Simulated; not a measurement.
# Candidates for a gate dielectric

Plane-wave DFT, PBEsol, scalar-relativistic PAW potentials, cutoff 420 eV, no spin-orbit coupling; no spin polarisation. Relaxed crystals; ε∞, Born charges and zone-centre modes by linear response, the static permittivity ε0 as ε∞ plus the sum over polar modes (harmonic, 0 K, means of the diagonal; stability checked at Γ only), gaps on the k mesh. A strong mode gives over 5 % of ε0 − ε∞.

| crystal | k mesh | gap (eV) | ε∞ | largest Born charge (e) | lowest strong polar mode (cm⁻¹) | ε0 |
| --- | --- | --- | --- | --- | --- | --- |
| BN (F-43m) | 12×12×12 | 4.30 | 4.63 | 1.90 | 1047 | 6.9 |
| BPO₄ (I-4) | 8×8×8 | 7.33 | 2.65 | 3.74 | 512 | 4.9 |
| Al₂O₃ (R-3c) | 6×6×6 | 6.03 | 3.28 | 2.97 | 383 | 10.4 |
| CaF₂ (Fm-3m) | 8×8×8 | 7.25 | 2.32 | 2.38 | 249 | 8.1 |
| YOF (R-3m) | 6×6×6 | 4.96 | 3.48 | 3.69 | 227 | 13.0 |
| HfO₂ (P2_1/c) | 6×6×6 | 3.97 | 4.95 | 5.15 | 227 | 18.2 |

The lattice part ε0 − ε∞ is a sum over polar modes of terms that go as (mode charge)²/(Mω² V), with M the moving mass and V the cell volume. Mω² is the mode's spring constant, so weak springs, large Born charges and dense packing raise it. It is largest in HfO₂ (P2_1/c) (13.2), which also has the lowest strong polar mode.

Problem. How thick may each film be at an equivalent oxide thickness of 1 nm, and which holds back direct tunnelling best?

Solution. A film of permittivity κ = ε0 and thickness t has the capacitance of SiO₂ (κ = 3.9) of thickness t × 3.9/κ, so t = κ/3.9 nm: BN (F-43m) 1.8 nm, BPO₄ (I-4) 1.3 nm, Al₂O₃ (R-3c) 2.7 nm, CaF₂ (Fm-3m) 2.1 nm, YOF (R-3m) 3.3 nm, HfO₂ (P2_1/c) 4.7 nm. The tunnelling current falls as exp(−2t√(2m*Φ)/ħ), so at fixed capacitance the exponent goes as κ√(m*Φ). Band offsets and tunnelling masses weren't computed; with a barrier in proportion to the gap and equal masses the measure is κ√E_g: HfO₂ (P2_1/c) 36, YOF (R-3m) 29, Al₂O₃ (R-3c) 26, CaF₂ (Fm-3m) 22, BN (F-43m) 14, BPO₄ (I-4) 13. By it HfO₂ (P2_1/c) leads, with the highest κ too. A real choice also needs offsets of over 1 eV to both bands of the channel, stability against it, and few traps; Kohn–Sham gaps are too small and ε∞ somewhat too large, and films are often amorphous or of another phase.

Cost: about 110 core-minutes for the runs cited, on Arm Neoverse V1, Arm Neoverse V2, Intel Xeon Platinum 8488C (Sapphire Rapids) (shared hosts).